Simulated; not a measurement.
**KIO3: do energies and stresses tell the same story?**

Method: DFT PBE, scalar-relativistic, plane waves, PAW.

Cutoff 420 eV; k points 6×6×6 on the computed 5-atom cell (Γ-centred); Gaussian smearing, width 0.02 eV; no spin polarisation.

Relaxed cell: R3m, a = 6.298 Å, b = 6.298 Å, c = 8.306 Å, α = 90.00°, β = 90.00°, γ = 120.00°, 5 atoms in the primitive cell. Whether it is the stable form of this composition wasn't checked.

Energies at zero smearing and pressures from the stress tensor, at volumes with shape and atoms relaxed:
```tsv
V (Å³/atom)	E − E(first) (meV/atom)	P (GPa)
16.740	0.00	3.519
17.310	-10.20	2.282
17.881	-16.56	1.330
18.452	-19.91	0.601
19.022	-20.96	0.020
19.593	-20.25	-0.429
20.164	-18.25	-0.759
20.925	-13.97	-1.086
```

Check P = −dE/dV between neighbouring volumes, and get the bulk modulus from the pressures alone.

With 1 eV/Å³ = 160.2 GPa:
```csv
middle V (Å³/atom),−ΔE/ΔV (GPa),mean P (GPa)
17.025,2.865,2.901
17.596,1.783,1.806
18.166,0.942,0.966
18.737,0.294,0.311
19.308,-0.197,-0.204
19.878,-0.562,-0.594
20.544,-0.901,-0.923
```

The two differ by 0.036 GPa at most. The mean of two end pressures misses the average over a step by about ΔV² P″/12, up to 0.025 GPa here; with that taken off 0.039 GPa remains, from the finite cutoff, the mesh or the relaxation's tolerance. Around V = 19.022 Å³/atom, the two neighbours give B = −V ΔP/ΔV = 19.022 × 1.030 / 1.141 = 17.2 GPa, against B0 = 16.3 GPa from the Birch–Murnaghan fit of the energies.

Wall-clock times with 5 atoms in the input, where recorded: PBE fixed-volume relaxation (7 runs), 38 to 44 s each; PBE cell relaxation, 64 s; PBE single point, 67 s. They ran on one thread of Arm Neoverse V2. Launch command: `dft run input.yaml --threads 1 --pin off --max-ram 2560MiB --backend cpu --events-out ev --progress --plain --runs-dir out`. The times give a sense of scale, and aren't a controlled comparison. The hosts were shared, and the program was a development build.
